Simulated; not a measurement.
The calculation used DFT PBE, scalar-relativistic, plane waves, PAW. Settings: cutoff 420 eV, Γ-centred meshes spaced at most about 0.3 Å⁻¹, and about 0.25 Å⁻¹ or finer for metals (2π included), Gaussian smearing. No spin polarisation.

These are static total energies at zero pressure.

Two forms of Ga2Pt were relaxed alike.

A. Space group P4_2/mnm (No. 136), tetragonal, a = 6.153 Å, c = 3.385 Å. Ga is surrounded by 3 Pt at 2.48–2.52 Å; Pt is surrounded by 6 Ga at 2.48–2.52 Å.

B. Space group Fm-3m (No. 225), cubic, a = 6.009 Å. Ga has 4 Pt at 2.60 Å and 6 Ga at 3.00 Å; Pt has 8 Ga at 2.60 Å.

Question: Which would you expect to be lower, and how large is the difference?

Answer: B is lower, by 141 meV/atom. A has the rutile type, space group P4_2/mnm (No. 136), 21.4 Å³/atom and no gap on its mesh; B has the fluorite type, space group Fm-3m (No. 225), 18.1 Å³/atom and no gap. Counting all near atoms (those within 1.25 times the shortest distance at each site; a plus sign parts nearer from farther groups), A has Ga 3, Pt 6 and B has Ga 4+6, Pt 8. The denser one is the lower, and pressure would at first widen the difference. Origin: A, invented; B, reached from a cell as deposited in COD, among other starts. Shaken at random and relaxed again, B came back. Checks on B: no imaginary mode on a 2×2×2 q mesh.

Spin–orbit coupling, which can matter for Pt, is left out. Cells without such a test can be saddle points.
